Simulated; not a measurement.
Crystal: TiNi.

```
Ni Ti
1.0
     2.98807    0.00000    0.00000
     0.00000    2.98807    0.00000
     0.00000    0.00000    2.98807
Ni Ti
1 1
Direct
  0.00000 0.00000 0.00000
  0.50000 0.50000 0.50000
```

The cell comes from a database or a generator and needn't be the stable form of this composition.

| Property | Result |
| --- | --- |
| Program | unnamed code |
| Task | relaxation of cell and atoms |
| Functional | PBEsol |
| Dispersion | D3(BJ) |
| Potentials or basis | built-in PAW |
| Cutoff | 420 eV (not typed: the program's choice for these potentials) |
| k mesh | 9 × 9 × 9 |
| Occupations | fermi-dirac, width 0.05 eV |
| Spin | collinear spin, ferromagnetic start |
| Starting moments | [1.0, 1.0] μB |

At the start: volume 13.34 Å³/atom.

How do energy, volume and symmetry change on relaxing?

It ends after 4 steps and the volume is 12.61 Å³/atom (-5.5 %); space group Pm-3m (No. 221, to 0.05 Å); moment 0.00 μB per cell.

The path:
| step | energy change (eV) | largest force (eV/Å) | volume (Å³) |
| --- | --- | --- | --- |
| 1 | 0.0000 | 0.0000 | 26.68 |
| 2 | -0.0454 | 0.0000 | 25.24 |
| 3 | -0.0455 | 0.0000 | 25.22 |
| 4 | -0.0451 | 0.0000 | 25.22 |

Final structure:
```cif
data_structure
_symmetry_space_group_name_H-M 'P 1'
_symmetry_Int_Tables_number 1
_cell_length_a 2.9326
_cell_length_b 2.9326
_cell_length_c 2.9326
_cell_angle_alpha 90.000
_cell_angle_beta 90.000
_cell_angle_gamma 90.000
_cell_volume 25.22
loop_
_atom_site_label
_atom_site_type_symbol
_atom_site_fract_x
_atom_site_fract_y
_atom_site_fract_z
_atom_site_occupancy
Ni1 Ni 0.00000 0.00000 0.00000 1
Ti1 Ti 0.50000 0.50000 0.50000 1
```

Caveat: the plane-wave basis is chosen anew once the cell has moved, so the energies of steps on either side of that aren't comparable; the PAW data sets come from PBE, with cores solved anew for the run's functional, which leaves a small shift of forces and pressure; the starting moments weren't kept.

Timing: the PBEsol+D3(BJ) cell relaxation behind this (2 atoms in its input) needed 3.8 s on 2 threads of Intel Xeon Platinum 8488C (Sapphire Rapids), with a peak memory of 0.4 GiB. Command: `dft run input.yaml --threads 2 --pin off --max-ram 5632MiB --backend cpu --events-out ev --progress --plain --runs-dir out`. The host was shared, and the program was a development build.
